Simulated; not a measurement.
Input file:

```yaml
crystal:
  lattice:
    - [-2.1464488025, 2.1464488025, 5.1436671658]
    - [2.1464488025, -2.1464488025, 5.1436671658]
    - [2.1464488025, 2.1464488025, -5.1436671658]
  atoms:
    - { symbol: Sr, position: [0.0, 0.0, 0.0] }
    - { symbol: Cu, position: [0.25, 0.75, 0.5] }
    - { symbol: Cu, position: [0.75, 0.25, 0.5] }
    - { symbol: Ge, position: [0.6272152742, 0.6272152742, 0.0] }
    - { symbol: Ge, position: [0.3727847258, 0.3727847258, 0.0] }
basis:
  ecutwfc: 420
kpoints:
  mp_grid: { grid: [12, 12, 12] }
hamiltonian:
  xc: pbe
  dispersion: d3bj
scf:
  occupations: { method: gaussian, width: 0.1 }
output:
  forces: true
  stress: true
  eigenvalues: true
relax:
  adjacent_minimum: "off"
  f_tol: 0.005
  max_steps: 50
  cell: { stress_tol: 0.05 }
```

Run as
```bash
dft run input.yaml --threads 1 --pin off --max-ram 2560MiB --backend cpu --events-out ev --progress --plain --runs-dir out
```

Method: DFT PBE+D3(BJ), scalar-relativistic, plane waves, PAW.

Abridged output:

```
Pseudopotentials: kind: paw
Pseudopotential: Sr, paw, valence charge 10, recommended cutoff 420 eV (normal)
Pseudopotential: Cu, paw, valence charge 19, recommended cutoff 420 eV (normal)
Pseudopotential: Ge, paw, valence charge 14, recommended cutoff 420 eV (normal)
Functional definition: PBE
Crystal: 5 atoms, lattice volume = 94.792 Å³
Basis set: ecut = 420 eV, 1865 PW (Γ), exchange–correlation on 80×80×80 points (8 copies of the dense FFT grid, shifted against one another)
Bands: 46, of which v1, the nominal top of the filled ones, is band 38 counted from 1 (37 counted from 0)
Symmetry: 16 space group operations
Space group: I4/mmm (ITA 139), of the structure as read, at distance tolerance 4.6e-5 Å
k-points: 163 of 1728
Initial density: superposition of atomic densities (neutral atoms: chi_scale 0, normalization atom), corrected by the library's trained network
Initial wavefunctions: pseudopotential atomic-orbital guess
Functional: x = pbe(κ = 0.804, μ = 0.21951497), c = pbe(β = 0.06672455)
SCF iter   1: F=—  HF=-25388.375614 eV  |F-HF|=—  |Δ(HF+E_count)|=         —  Δρ=2.40e-3  dr2=6.20e-3  ethr=1.77e-3  ⟨swp⟩=7.0  Hψ=31080  notcnv=0  defer=79
SCF iter   2: F=—  HF=-25388.379713 eV  |F-HF|=—  |Δ(HF+E_count)|=   4.10e-3  Δρ=9.80e-4  dr2=5.36e-4  ethr=8.15e-6  ⟨swp⟩=2.1  Hψ=11490  notcnv=0  defer=101
SCF iter   3: F=—  HF=-25388.379669 eV  |F-HF|=—  |Δ(HF+E_count)|=   4.44e-5  Δρ=4.23e-4  dr2=1.95e-4  ethr=7.05e-7  ⟨swp⟩=2.5  Hψ=12183  notcnv=0  defer=101
SCF iter   4: F=—  HF=-25388.379694 eV  |F-HF|=—  |Δ(HF+E_count)|=   2.53e-5  Δρ=2.31e-4  dr2=7.15e-5  ethr=2.56e-7  ⟨swp⟩=1.5  Hψ=7114  notcnv=0  defer=101
SCF iter   5: F=—  HF=-25388.379690 eV  |F-HF|=—  |Δ(HF+E_count)|=   3.83e-6  Δρ=6.56e-5  dr2=8.98e-6  ethr=9.41e-8  ⟨swp⟩=2.0  Hψ=9633  notcnv=0  defer=101
SCF iter   6: F=—  HF=-25388.379690 eV  |F-HF|=—  |Δ(HF+E_count)|=   1.63e-7  Δρ=3.81e-5  dr2=2.99e-6  ethr=1.18e-8  ⟨swp⟩=2.1  Hψ=9627  notcnv=0  defer=101
SCF iter   7: F=—  HF=-25388.379690 eV  |F-HF|=—  |Δ(HF+E_count)|=   3.14e-7  Δρ=2.11e-5  dr2=1.27e-6  ethr=3.94e-9  ⟨swp⟩=2.0  Hψ=9027  notcnv=0  defer=101
SCF iter   8: F=—  HF=-25388.379689 eV  |F-HF|=—  |Δ(HF+E_count)|=   3.07e-7  Δρ=8.61e-6  dr2=2.30e-7  ethr=1.67e-9  ⟨swp⟩=2.6  Hψ=11012  notcnv=0  defer=101
SCF iter   9: F=—  HF=-25388.379689 eV  |F-HF|=—  |Δ(HF+E_count)|=   3.69e-8  Δρ=7.08e-6  dr2=1.05e-7  ethr=1.32e-10  ⟨swp⟩=9.0  Hψ=29992  notcnv=0
SCF iter  10: F=-25388.379689 eV  HF=-25388.379689 eV  |F-HF|=1.46e-11  |Δ(HF+E_count)|=   2.80e-8  Δρ=6.53e-7  dr2=5.48e-10  ethr=1.32e-10  ⟨swp⟩=4.2  Hψ=23800  notcnv=0
SCF 1 converged in 10 iterations: F = -25388.379689 eV  dr2 = 5.48e-10
relax step   1: F+E_penalty+E_count = -25388.37968920 eV  Δ(F+E_penalty+E_count) = +0.000e0 eV  max|allowed force component| = 9.074e-3 eV/Å  Δτ_max = 0.0000 Å  P = -3.423 GPa  Ω = 94.792 Å³  (10 SCF iters, dr2 threshold 1.00e-7 eV, accepted)
Crystal: 5 atoms, lattice volume = 90.798 Å³
Basis set: ecut = 420 eV, 1733 PW (Γ), exchange–correlation on 80×80×80 points (8 copies of the dense FFT grid, shifted against one another)
Initial density: handed on by an earlier stage of this run
Initial wavefunctions: those handed on with the density
SCF iter   1: F=—  HF=-25388.456102 eV  |F-HF|=—  |Δ(HF+E_count)|=         —  Δρ=1.40e-2  dr2=1.71e-1  ethr=2.23e-4  ⟨swp⟩=1.4  Hψ=33001  notcnv=0
SCF iter   2: F=—  HF=-25388.435638 eV  |F-HF|=—  |Δ(HF+E_count)|=   2.05e-2  Δρ=2.92e-3  dr2=2.05e-2  ethr=2.23e-4  ⟨swp⟩=2.0  Hψ=10233  notcnv=0
SCF iter   3: F=—  HF=-25388.431139 eV  |F-HF|=—  |Δ(HF+E_count)|=   4.50e-3  Δρ=2.34e-3  dr2=1.14e-2  ethr=2.70e-5  ⟨swp⟩=2.0  Hψ=9561  notcnv=0
SCF iter   4: F=—  HF=-25388.429232 eV  |F-HF|=—  |Δ(HF+E_count)|=   1.91e-3  Δρ=6.41e-4  dr2=9.74e-4  ethr=1.50e-5  ⟨swp⟩=2.0  Hψ=8654  notcnv=0
SCF iter   5: F=—  HF=-25388.429088 eV  |F-HF|=—  |Δ(HF+E_count)|=   1.44e-4  Δρ=1.65e-4  dr2=5.16e-5  ethr=1.28e-6  ⟨swp⟩=1.9  Hψ=9397  notcnv=0  defer=1
SCF iter   6: F=—  HF=-25388.429075 eV  |F-HF|=—  |Δ(HF+E_count)|=   1.30e-5  Δρ=8.68e-5  dr2=7.44e-6  ethr=6.79e-8  ⟨swp⟩=2.0  Hψ=12095  notcnv=0  defer=1
SCF iter   7: F=—  HF=-25388.429072 eV  |F-HF|=—  |Δ(HF+E_count)|=   2.55e-6  Δρ=3.93e-5  dr2=1.31e-6  ethr=9.79e-9  ⟨swp⟩=2.0  Hψ=12020  notcnv=0  defer=1
SCF iter   8: F=-25388.429071 eV  HF=-25388.429071 eV  |F-HF|=2.70e-8  |Δ(HF+E_count)|=   7.37e-7  Δρ=1.34e-5  dr2=1.76e-7  ethr=6.58e-10  ⟨swp⟩=8.0  Hψ=34266  notcnv=0
SCF 2 converged in 8 iterations: F = -25388.429071 eV  dr2 = 1.76e-7
relax step   2: F+E_penalty+E_count = -25388.42907129 eV  Δ(F+E_penalty+E_count) = -4.938e-2 eV  max|allowed force component| = 9.798e-2 eV/Å  Δτ_max = 0.0211 Å  P = -0.453 GPa  Ω = 90.798 Å³  energy of the carried Pulay correction = +1.063e-3 eV  (8 SCF iters, dr2 threshold 5.00e-7 eV, accepted)
Crystal: 5 atoms, lattice volume = 90.365 Å³
Basis set: ecut = 420 eV, 1725 PW (Γ), exchange–correlation on 80×80×80 points (8 copies of the dense FFT grid, shifted against one another)
SCF iter   1: F=—  HF=-25388.430915 eV  |F-HF|=—  |Δ(HF+E_count)|=         —  Δρ=1.85e-3  dr2=2.45e-3  ethr=3.37e-6  ⟨swp⟩=2.0  Hψ=28165  notcnv=0
SCF iter   2: F=—  HF=-25388.430599 eV  |F-HF|=—  |Δ(HF+E_count)|=   3.17e-4  Δρ=3.36e-4  dr2=1.57e-4  ethr=3.22e-6  ⟨swp⟩=2.0  Hψ=9063  notcnv=0
SCF iter   3: F=—  HF=-25388.430525 eV  |F-HF|=—  |Δ(HF+E_count)|=   7.41e-5  Δρ=2.81e-4  dr2=1.06e-4  ethr=2.06e-7  ⟨swp⟩=2.0  Hψ=9289  notcnv=0
SCF iter   4: F=—  HF=-25388.430508 eV  |F-HF|=—  |Δ(HF+E_count)|=   1.70e-5  Δρ=7.06e-5  dr2=7.00e-6  ethr=1.40e-7  ⟨swp⟩=2.0  Hψ=9153  notcnv=0
SCF iter   5: F=—  HF=-25388.430508 eV  |F-HF|=—  |Δ(HF+E_count)|=   7.64e-7  Δρ=1.85e-5  dr2=6.44e-7  ethr=9.21e-9  ⟨swp⟩=2.0  Hψ=9758  notcnv=0
SCF iter   6: F=-25388.430508 eV  HF=-25388.430508 eV  |F-HF|=1.14e-7  |Δ(HF+E_count)|=   1.94e-8  Δρ=7.28e-6  dr2=6.35e-8  ethr=6.58e-10  ⟨swp⟩=6.5  Hψ=32322  notcnv=0
SCF 3 converged in 6 iterations: F = -25388.430508 eV  dr2 = 6.35e-8
relax step   3: F+E_penalty+E_count = -25388.43050836 eV  Δ(F+E_penalty+E_count) = -1.437e-3 eV  max|allowed force component| = 2.810e-2 eV/Å  Δτ_max = 0.0055 Å  P = -0.023 GPa  Ω = 90.365 Å³  energy of the carried Pulay correction = +1.181e-3 eV  (6 SCF iters, dr2 threshold 5.00e-7 eV, accepted)
Crystal: 5 atoms, lattice volume = 90.364 Å³
SCF iter   1: F=—  HF=-25388.430603 eV  |F-HF|=—  |Δ(HF+E_count)|=         —  Δρ=1.88e-4  dr2=1.48e-5  ethr=2.02e-8  ⟨swp⟩=3.0  Hψ=32835  notcnv=0
SCF iter   2: F=—  HF=-25388.430586 eV  |F-HF|=—  |Δ(HF+E_count)|=   1.79e-5  Δρ=9.04e-5  dr2=5.32e-6  ethr=1.95e-8  ⟨swp⟩=2.0  Hψ=8467  notcnv=0
SCF iter   3: F=—  HF=-25388.430585 eV  |F-HF|=—  |Δ(HF+E_count)|=   3.71e-7  Δρ=4.69e-5  dr2=1.74e-6  ethr=7.00e-9  ⟨swp⟩=2.0  Hψ=8974  notcnv=0
SCF iter   4: F=—  HF=-25388.430585 eV  |F-HF|=—  |Δ(HF+E_count)|=   3.99e-7  Δρ=1.68e-5  dr2=3.98e-7  ethr=2.29e-9  ⟨swp⟩=2.0  Hψ=11912  notcnv=0
SCF iter   5: F=-25388.430585 eV  HF=-25388.430585 eV  |F-HF|=3.38e-8  |Δ(HF+E_count)|=   6.38e-8  Δρ=3.65e-6  dr2=2.29e-8  ethr=5.24e-10  ⟨swp⟩=2.0  Hψ=8923  notcnv=0
SCF iter   6: F=-25388.430585 eV  HF=-25388.430585 eV  |F-HF|=3.98e-9  |Δ(HF+E_count)|=   7.37e-9  Δρ=1.76e-6  dr2=4.54e-9  ethr=3.01e-11  ⟨swp⟩=2.4  Hψ=26542  notcnv=0
SCF 4 converged in 6 iterations: F = -25388.430585 eV  dr2 = 4.54e-9
relax step   4: F+E_penalty+E_count = -25388.43058475 eV  Δ(F+E_penalty+E_count) = -7.639e-5 eV  max|allowed force component| = 2.948e-4 eV/Å  Δτ_max = 0.0027 Å  P = +0.000 GPa  Ω = 90.364 Å³  energy of the carried Pulay correction = +1.182e-3 eV  (6 SCF iters, dr2 threshold 4.93e-8 eV, accepted)
Initial wavefunctions: pseudopotential atomic-orbital guess (no wavefunctions were taken with the density)
SCF iter   1: F=—  HF=-25388.429271 eV  |F-HF|=—  |Δ(HF+E_count)|=         —  Δρ=6.91e-5  dr2=6.05e-7  ethr=3.08e-6  ⟨swp⟩=3.2  Hψ=47535  notcnv=0
SCF iter   2: F=—  HF=-25388.429258 eV  |F-HF|=—  |Δ(HF+E_count)|=   1.34e-5  Δρ=6.82e-5  dr2=2.52e-6  ethr=7.96e-10  ⟨swp⟩=3.2  Hψ=18978  notcnv=0
SCF iter   3: F=—  HF=-25388.429258 eV  |F-HF|=—  |Δ(HF+E_count)|=   1.23e-7  Δρ=2.14e-5  dr2=2.07e-7  ethr=7.96e-10  ⟨swp⟩=2.0  Hψ=10013  notcnv=0
SCF iter   4: F=—  HF=-25388.429258 eV  |F-HF|=—  |Δ(HF+E_count)|=   7.01e-8  Δρ=2.51e-6  dr2=6.15e-9  ethr=2.72e-10  ⟨swp⟩=2.0  Hψ=13093  notcnv=0
SCF iter   5: F=—  HF=-25388.429258 eV  |F-HF|=—  |Δ(HF+E_count)|=   7.22e-9  Δρ=2.44e-6  dr2=2.78e-9  ethr=8.09e-12  ⟨swp⟩=2.0  Hψ=13687  notcnv=0
SCF iter   6: F=—  HF=-25388.429258 eV  |F-HF|=—  |Δ(HF+E_count)|=  6.62e-10  Δρ=7.03e-7  dr2=1.70e-10  ethr=3.65e-12  ⟨swp⟩=2.0  Hψ=12219  notcnv=0
SCF iter   7: F=-25388.429258 eV  HF=-25388.429258 eV  |F-HF|=1.82e-11  |Δ(HF+E_count)|=  9.82e-11  Δρ=1.50e-7  dr2=2.07e-11  ethr=1.00e-12  ⟨swp⟩=5.1  Hψ=27520  notcnv=0
SCF 5 converged in 7 iterations: F = -25388.429258 eV  dr2 = 2.07e-11
SCF converged after 7 iterations
Free energy (F): -25388.429258 eV
Harris-Foulkes:  -25388.429258 eV  (|F-HF|=1.82e-11)
Internal energy: -25388.420603 eV  (E = F + TS)
E sigma→0 (E₀):  -25388.424931 eV
Entropy (-TS):   -0.008654 eV (-1.731 meV/atom)
Fermi energy:    12.061574 eV
--- Per-component energies (eV) ---
  E_band       = -1148.987663
  E_kinetic    = 1071.659541
  E_local      = -15886.599500  (includes V_loc(G=0)·N_el)
  E_nonlocal   = 1817.562075
  E_hartree    = 6971.688028
  E_xc         = -505.859809
  E_vxc        = -525.569313  (∫ρ·V_xc dr)
  E_paw        = -10059.657659  (= ΣΔE_a)
  E_vpaw       = -1569.417937  (= ΣTr[D̂ρ^β])
  E_aug_tail   = 0.001360  (compensation charges beyond the density's cutoff)
  E_ewald      = -8795.148411
  E_disp       = -2.066229  (pairwise vdW)
  E_smearing   = -0.008654  (= −TS)
--- Forces (eV/Å), atoms counted from 1 ---
  atom   1  Sr     0.00000000     0.00000000     0.00000000
  atom   2  Cu     0.00000000     0.00000000     0.00000000
  atom   3  Cu     0.00000000     0.00000000     0.00000000
  atom   4  Ge     0.00000000     0.00000000    -0.00038169
  atom   5  Ge     0.00000000     0.00000000     0.00038169
--- Stress (GPa, compression-positive) ---
        0.014425       0.000000       0.000000
        0.000000       0.014425       0.000000
        0.000000       0.000000       0.003526
  P = ⅓ Tr σ = 0.0108 GPa (0.108 kbar)
--- Band table (eV; the first three rows and the last of 163) ---
  k-point 0: bands = ["-100.8461", "-100.8453", "-58.2308", "-58.2295", "-58.2125", "-58.2125", "-58.2049", "-58.2049", "-22.5903", "-12.1774", "-12.1135", "-12.1135", "-12.0545", "-12.0530", "-12.0530", "-12.0489", "-12.0436", "-12.0307", "-12.0121", "-4.7293", "-4.6601", "-4.6601", "1.1390", "4.7511", "6.8276", "8.2681", "8.2681", "8.4282", "8.9832", "8.9832", "9.0104", "9.1616", "9.3311", "9.5332", "9.6804", "10.7048", "10.7048", "12.8785", "13.2346", "13.2346", "14.3594", "15.5031", "15.9638", "16.7438", "18.0371", "18.9725"]
  k-point 1: bands = ["-100.8461", "-100.8453", "-58.2308", "-58.2296", "-58.2125", "-58.2119", "-58.2054", "-58.2048", "-22.5893", "-12.1774", "-12.1139", "-12.1136", "-12.0542", "-12.0533", "-12.0527", "-12.0485", "-12.0437", "-12.0309", "-12.0118", "-4.7263", "-4.6781", "-4.6697", "1.2515", "4.7220", "6.9080", "8.1706", "8.2969", "8.4726", "8.8057", "8.9404", "9.1471", "9.2243", "9.3019", "9.5127", "9.5176", "10.5191", "10.7125", "12.2490", "12.6653", "14.0652", "14.9668", "15.5305", "16.3408", "17.3184", "17.9571", "18.9646"]
  k-point 2: bands = ["-100.8460", "-100.8454", "-58.2307", "-58.2297", "-58.2126", "-58.2104", "-58.2070", "-58.2047", "-22.5866", "-12.1774", "-12.1152", "-12.1139", "-12.0539", "-12.0534", "-12.0520", "-12.0472", "-12.0438", "-12.0316", "-12.0109", "-4.7212", "-4.7183", "-4.6961", "1.5566", "4.6550", "7.0641", "8.0009", "8.3805", "8.5539", "8.6313", "8.6909", "9.1168", "9.2264", "9.2275", "9.4062", "9.4537", "10.3162", "10.7186", "11.6473", "11.8946", "15.2389", "15.7420", "16.3781", "16.5471", "17.7445", "17.8750", "18.0267"]
  k-point 162: bands = ["-100.8461", "-100.8453", "-58.2309", "-58.2296", "-58.2125", "-58.2125", "-58.2049", "-58.2049", "-22.5899", "-12.1799", "-12.1186", "-12.1186", "-12.0575", "-12.0477", "-12.0477", "-12.0459", "-12.0391", "-12.0352", "-12.0088", "-4.7814", "-4.6618", "-4.6618", "2.3891", "2.5569", "7.5912", "8.2789", "8.2789", "8.4367", "8.6685", "8.8750", "8.8750", "8.9880", "9.3314", "9.6803", "10.6118", "10.6118", "12.4970", "12.7558", "14.0674", "14.1458", "14.7002", "14.7002", "16.7343", "17.0717", "17.4379", "17.6672"]
--- Relaxed structure (4 steps of the walk, 4 accepted, 1 SCFs on fresh bases) ---
  F+E_penalty+E_count = -25388.42925787 eV   max|allowed force component| = 3.817e-4 eV/Å   (the final SCF, on the basis selected at the relaxed cell)
  cell:  # Å, volume = 90.3635 Å³
    - [-2.11025019, 2.11025019, 5.07300394]
    - [2.11025019, -2.11025019, 5.07300394]
    - [2.11025019, 2.11025019, -5.07300394]
  atoms:
    - { symbol: Sr, position: [0.0, 0.0, 0.0] }
    - { symbol: Cu, position: [0.25, 0.75, 0.49999999] }
    - { symbol: Cu, position: [0.75, 0.25, 0.49999999] }
    - { symbol: Ge, position: [0.62595934, 0.62595934, 0.0] }
    - { symbol: Ge, position: [0.37404065, 0.37404065, 0.0] }
```

The relaxation met its thresholds.

The run took 4 min on 1 thread of AMD EPYC 7R43 64-Core Processor (Zen 3), on a shared host, peak memory 0.83 GiB.